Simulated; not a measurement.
# SiO2: band gap under strain

How does strain move the band edges of SiO2 built on the database structure prototype, and do the functionals agree on it? States: +3.0 % biaxial strain in x and y, free along z.

Code: an electronic-structure code. PAW datasets, plane waves. (Simulation; spin polarisation is off.)

## Step 1: The structure to begin with

The unstrained cell was relaxed with r2SCAN; in each strained cell the atoms were relaxed again with r2SCAN. Names of k-points are those of the unstrained zone, where strain can split equivalent points. First state: +3.0 % biaxial strain in x and y, free along z.

The symmetry is P3_221 (No. 154, trigonal); conventional cell a = 5.067 Å, c = 5.384 Å, 13.30 Å³ an atom. Near Si stand 4 O at 1.61–1.62 Å; near O stand 2 Si at 1.61–1.62 Å.

Structure file:

```cif
data_structure
_symmetry_space_group_name_H-M 'P3_221'
_symmetry_Int_Tables_number 154
_cell_length_a 5.0669
_cell_length_b 5.0669
_cell_length_c 5.3836
_cell_angle_alpha 90.000
_cell_angle_beta 90.000
_cell_angle_gamma 120.000
_cell_volume 119.70
loop_
_atom_site_label
_atom_site_type_symbol
_atom_site_symmetry_multiplicity
_atom_site_Wyckoff_symbol
_atom_site_fract_x
_atom_site_fract_y
_atom_site_fract_z
_atom_site_occupancy
Si1 Si 3 a 0.00000 0.47920 0.33333 1
O1 O 6 c 0.16728 0.74981 0.53475 1
```

From earlier runs on the unstrained cell: PBE 5.95 eV, r2SCAN 6.60 eV, HSE06 7.79 eV; a = 4.919 Å, c = 5.415 Å.

## Step 2: +3.0 % biaxial strain in x and y, free along z: PBE

input.yaml

```yaml
crystal:
  lattice:
    - [5.0668983585, 0.0, 0.0]
    - [-2.5334491792, 4.3880626968, 0.0]
    - [0.0, 0.0, 5.3835716133]
  atoms:
    - { symbol: Si, position: [0.0, 0.4792017319, 0.3333333333] }
    - { symbol: Si, position: [0.5207982681, 0.5207982681, 0.0] }
    - { symbol: Si, position: [0.4792017319, 0.0, 0.6666666667] }
    - { symbol: O, position: [0.1672771796, 0.749807753, 0.5347491799] }
    - { symbol: O, position: [0.5825305734, 0.8327228204, 0.8680825132] }
    - { symbol: O, position: [0.250192247, 0.4174694266, 0.2014158466] }
    - { symbol: O, position: [0.4174694266, 0.250192247, 0.7985841534] }
    - { symbol: O, position: [0.8327228204, 0.5825305734, 0.1319174868] }
    - { symbol: O, position: [0.749807753, 0.1672771796, 0.4652508201] }
kpoints:
  mp_grid: { grid: [6, 6, 6] }
  band_path:
    path:
      - [0.0, 0.0, 0.0]
      - [0.5, 0.0, 0.0]
      - [0.3333333333, 0.3333333333, 0.0]
      - [0.0, 0.0, 0.5]
      - [0.5, 0.0, 0.5]
      - [0.3333333333, 0.3333333333, 0.5]
      - [0.0, 0.0, 0.05]
    npoints: 1
hamiltonian:
  xc: pbe
scf:
  occupations: { method: fermi_dirac, width: 0.02 }
  n_extra_bands: 6
output:
  forces: true
  stress: true
  eigenvalues: true
  write_density: true
  write_potential: true
  elf: true
  volumetric_format: npy
```

Run with:

```console
$ dft run input.yaml --threads 2 --pin off --max-ram 29491MiB --backend cpu --events-out ev --progress --plain --runs-dir out
```

Further steps of the session: +3.0 % biaxial strain in x and y, free along z: r2SCAN; +3.0 % biaxial strain in x and y, free along z: HSE06.

What does the calculation give?

The runs gave:

Least gap in eV (negative: overlap), with the change from the unstrained cell in brackets:

```
                                         state  volume change (%)           PBE        r2SCAN         HSE06
+3.0 % biaxial strain in x and y, free along z               +5.5  5.77 (-0.18)  6.40 (-0.20)  7.59 (-0.20)
```

What this shows: The HSE06 gap moves by -0.197 eV under +3.0 % biaxial strain in x and y, free along z. PBE and HSE06 differ by 1.84 eV on the unstrained gap, and by at most 0.02 eV on its change: the two disagree on the size of the gap but agree on its response to strain.

Wall time of the runs with 9 atoms in the input: PBE single point (2 runs), 4.7 to 5.9 s each on 2 threads; r2SCAN single point (2 runs), 11 to 13 s each on 2 threads; HSE06 single point (2 runs), 56 to 57 s each on one NVIDIA H100 GPU, with 2 threads. They ran on 2 threads of AMD EPYC 7R13 (Zen 3), plus one NVIDIA H100 GPU for 2 of the runs. The times give a sense of scale, and aren't a controlled comparison. The hosts were shared, so the times are rough. The program was a development build.
